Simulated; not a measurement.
# Phonons of FePt3

Computed with an electronic-structure code (plane waves, PAW, 420 eV cutoff): PBEsol, scalar-relativistic, collinear spin, Gaussian smearing of 0.15 eV. The datasets are the program's generated set soft_2.

```yaml
crystal:
  lattice:
    - [3.85864, 0.00000, 0.00000]
    - [0.00000, 3.85864, 0.00000]
    - [0.00000, 0.00000, 3.85864]
  atoms:
    - { symbol: Fe, position: [0.00000, 0.00000, 0.00000] }
    - { symbol: Pt, position: [0.00000, 0.50000, 0.50000] }
    - { symbol: Pt, position: [0.50000, 0.00000, 0.50000] }
    - { symbol: Pt, position: [0.50000, 0.50000, 0.00000] }
```

The chain of runs began from a cell as deposited in COD, expanded in volume.

Moments typed, the run going on from the state of an earlier one (μB, in the order of the atoms): 3.58, 0.0, 0.0, 0.0.

The spin moment ends at 4.26 μB for each cell as shown.

Force constants come from finite displacements in a 2×2×2 supercell (the unit cell's 10×10×10 k-mesh, folded to it); the long-range dipole term is not included. Points in reciprocal vectors of this cell: Γ = (0.000, 0.000, 0.000), X = (0.000, 0.500, 0.000), M = (0.500, 0.500, 0.000), R = (0.500, 0.500, 0.500).

Frequencies at the named points (cm⁻¹, imaginary ones negative):
| point | ω (cm⁻¹) |
| --- | --- |
| Γ | 0 0 0 112 112 112 159 159 159 194 194 194 |
| X | 82 82 102 102 111 132 157 174 174 178 178 215 |
| M | 63 110 110 110 110 115 151 166 189 192 196 196 |
| R | 60 60 60 115 115 129 129 129 192 192 192 221 |

Problem. Is the structure dynamically stable along this path, and where does the spectrum end?

Solution. Yes: no branch is imaginary beyond numerical noise. The highest frequency is 221 cm⁻¹, at R. Points that don't fit the supercell are interpolated.

Problem. What does the harmonic approximation give for the vibrational free energy, entropy and heat capacity?

Solution. Zero-point energy 25.8 meV/atom.
```csv
T (K),F_vib (meV/atom),S (J/K per mole of atoms),C_V (J/K per mole of atoms)
100,20.7,13.4,17.9
200,-1.2,27.8,22.8
300,-35.2,37.3,24.0
400,-77.6,44.2,24.4
500,-126.4,49.7,24.6
600,-180.3,54.2,24.7
700,-238.5,58.0,24.8
800,-300.4,61.3,24.8
900,-365.5,64.2,24.8
1000,-433.4,66.9,24.9
```

The highest mode, 221 cm⁻¹, is worth 320 K. At 300 K the heat capacity has reached 96 % of the classical limit 3R = 24.9 J/K per mole of atoms: a mode at k_BT already holds 92 % of its classical share, and one at 1.5 k_BT 83 %.

The crystal is a metal or nearly so; low and unstable modes depend on mesh and smearing.

Cost: 24 min on 4 threads of Arm Neoverse V2 (shared host), peak memory 6.1 GiB.

Scalar-relativistic only: spin–orbit splittings of the heavy atoms' levels are missing. Site moments are of spin, integrated over atomic spheres. Only parallel moments were tried, so the real magnetic order may be another.
